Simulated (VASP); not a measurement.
A calculation with VASP 6.6.1 of ZrCu (native input, structure from a POSCAR):

Contents of INCAR:

```
SYSTEM = ZrCu
PREC = Accurate
ENCUT = 520
EDIFF = 1E-6
ISMEAR = 0
SIGMA = 0.1
LREAL = .False.
LASPH = .True.
NELM = 80
ALGO = Normal
ISIF = 2
LWAVE = .False.
LCHARG = .False.
GGA = PS
```

Contents of KPOINTS:

```
Automatic mesh
0
Gamma
  8 8 8
  0 0 0
```

File POSCAR:

```
ZrCu
1.0
    3.2526642500      0.0000000000      0.0000000000
    0.0000000000      3.2526642500      0.0000000000
    0.0000000000      0.0000000000      3.2526642500
Zr Cu
1 1
Cartesian
    1.6263321250      1.6263321250      1.6263321250
    0.0000000000      0.0000000000      0.0000000000
```

Potentials or basis: VASP PAW PBE potentials, release 64 (Zr_sv, Cu_pv).

Command:

```console
$ cat potpaw_PBE.64/Zr_sv/POTCAR potpaw_PBE.64/Cu_pv/POTCAR > POTCAR
$ mpirun -np 1 vasp_std > vasp.out
```

The cell comes from a database or a generator and needn't be the stable form of this composition.

Write the same calculation in another form: ASE script, structure from a POSCAR.

As run:

run.py

```python
from ase.calculators.vasp import Vasp
from ase.dft.bandgap import bandgap
from ase.io import read

atoms = read('POSCAR')
calc = Vasp(
    directory='calc',
    xc='pbesol',
    pp='PBE',
    setups='materialsproject',
    prec='Accurate',
    encut=520,
    ediff=1e-06,
    ismear=0,
    sigma=0.1,
    lreal=False,
    lasph=True,
    nelm=80,
    algo='Normal',
    isif=2,
    lwave=False,
    lcharg=False,
    kpts=[8, 8, 8],
    gamma=True,
)
atoms.calc = calc

print('energy (eV):', atoms.get_potential_energy())
print('free energy (eV):', atoms.get_potential_energy(force_consistent=True))
print('forces (eV/A):')
print(atoms.get_forces())
print('stress (eV/A^3, Voigt):', atoms.get_stress())
print('Fermi level (eV):', calc.get_fermi_level())
gap, top, bottom = bandgap(calc)
print('band gap (eV):', gap, 'from (spin, k, band)', top, 'to', bottom)
```

The input POSCAR:

```
ZrCu
1.0
    3.2526642500      0.0000000000      0.0000000000
    0.0000000000      3.2526642500      0.0000000000
    0.0000000000      0.0000000000      3.2526642500
Zr Cu
1 1
Direct
    0.5000000000      0.5000000000      0.5000000000
    0.0000000000      0.0000000000      0.0000000000
```

Potentials or basis: VASP PAW PBE potentials, release 64 (Zr_sv, Cu_pv).

Command:

```sh
$ python run.py
```

Both were run:

|  | native input, structure from a POSCAR | ASE script, structure from a POSCAR |
| --- | --- | --- |
| Pressure | -3.7 GPa | -3.7 GPa |
| Band gap on the k mesh | none (metal or under the smearing width) | none (metal or under the smearing width) |

Keys that steer only the numerical path or the files written may differ.

Caveat: the PAW data sets were made with another functional, which shifts forces and pressure a little.

Time and hardware: of two timed runs behind this (PBEsol single point; inputs of 2 atoms), the shorter took 7.2 s of wall time and the longer 9.8 s, on one MPI rank of Intel Xeon 6975P-C (Granite Rapids). The hosts were shared with other jobs.
